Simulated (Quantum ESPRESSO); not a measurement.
# NaF and the effect of the share of exact exchange

It takes space group Fm-3m (No. 225, cubic). The conventional cell has a = 4.640 Å, b = 4.640 Å, c = 4.640 Å, α = 90.00°, β = 90.00°, γ = 90.00°. Na (site symmetry m-3m) has 6 F at 2.32 Å as nearest neighbours. F (site symmetry m-3m) is surrounded by 6 Na at 2.32 Å.

Kept alike: task single point; functional PBE0; k mesh 4 × 4 × 4; occupations fixed; no spin polarisation. Program: Quantum ESPRESSO, SG15 PBE 1.2, cutoff 1197 eV. The mesh is that of the run's cell of 2 atoms. No spin-orbit coupling.

| share of exact exchange, α | band gap (eV) |
| --- | --- |
| 0.05 | 6.894 |
| 0.1 | 7.466 |
| 0.15 | 8.041 |
| 0.25 | 9.200 |
| 0.35 | 10.370 |
| 0.5 | 12.151 |

The k mesh is coarse, so the values aren't converged. A gap read on the mesh alone can miss an edge between its points. All rows use potentials made for PBE. The mesh is thin for exact exchange.

The band gap rises from 6.894 to 12.151 eV between 0.05 and 0.5. Exact exchange pulls filled levels down against empty ones, so the gap grows nearly in line with its share. The mean slope is +11.68 eV per unit of share.

Time and hardware: 6 timed runs behind this (PBE0 single point; inputs of 2 atoms) took 89 s to 2.3 min of wall time each (median 1.7 min), on 2 MPI ranks of Arm Neoverse V2. The hosts were shared, so the times are rough. The version of Quantum ESPRESSO was 7.5.
